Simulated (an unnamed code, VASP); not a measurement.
# TiC in VASP and in the unnamed code

The input INCAR:

```
SYSTEM = TiC
  ALGO = Normal
  EDIFF = 1E-6
  ENCUT = 520
  GGA = PS
  ISIF = 2
  ISMEAR = 0
  LASPH = .TRUE.
  LCHARG = .FALSE.
  LREAL = .FALSE.
  LWAVE = .FALSE.
  NBANDS = 24
  NELM = 100
  PREC = Accurate
  SIGMA = 0.1
```

File KPOINTS:

```
k-points
0
G
  14 14 10
  0 0 0
```

The input POSCAR:

```
TiC
1.0
    2.1466866556      2.1466866556      0.0000000000
   -2.1466866556      2.1466866556      0.0000000000
    0.0000000000      0.0000000000      4.2075058449
Ti C
2 2
Direct
    0.0000000000      0.0000000000      0.0000000000
    0.5000000000      0.5000000000      0.5000000000
    0.5000000000      0.5000000000      0.0000000000
    0.0000000000      0.0000000000      0.5000000000
```

Input for the unnamed code:

```yaml
crystal:
  lattice:
    - [2.1466866556, 2.1466866556, 0.0]
    - [-2.1466866556, 2.1466866556, 0.0]
    - [0.0, 0.0, 4.2075058449]
  atoms:
    - { symbol: Ti, position: [0.0, 0.0, 0.0] }
    - { symbol: Ti, position: [0.5, 0.5, 0.5] }
    - { symbol: C, position: [0.5, 0.5, 0.0] }
    - { symbol: C, position: [0.0, 0.0, 0.5] }
basis:
  ecutwfc: 420
kpoints:
  mp_grid: { grid: [14, 14, 10] }
hamiltonian:
  xc: pbesol
scf:
  occupations: { method: gaussian, width: 0.1 }
output:
  forces: true
  stress: true
  eigenvalues: true
```

Change from the starting cell: strain along c alone, the other axes held, atoms relaxed: -2.0 %.

Alike in both runs: task single point; functional PBEsol; k mesh 14 × 14 × 10; occupations gaussian, width 0.1 eV; no spin polarisation.

|  | VASP | unnamed code |
| --- | --- | --- |
| version | VASP 6.6.1 | unnamed code |
| potentials or method | VASP PAW PBE potentials, release 64 (Ti_sv, C) | scalar-relativistic, plane waves, PAW |
| plane-wave cutoff (eV) | 520 | 420 |
| valence electrons in the cell | 32 | 32 |

|  | VASP | unnamed code | unnamed code less VASP |
| --- | --- | --- | --- |
| gap on the k mesh at the Fermi level (eV) | none | none | - |
| pressure (GPa) | 6.0 | 5.8 | -0.19 |
| largest component of the traceless stress (GPa) | 6.39 | 6.38 | -0.012 |

A gap of «none» marks a metal or a gap that the smearing closes.

Caveats: the PAW data sets were made with another functional, which shifts forces and pressure a little (VASP).
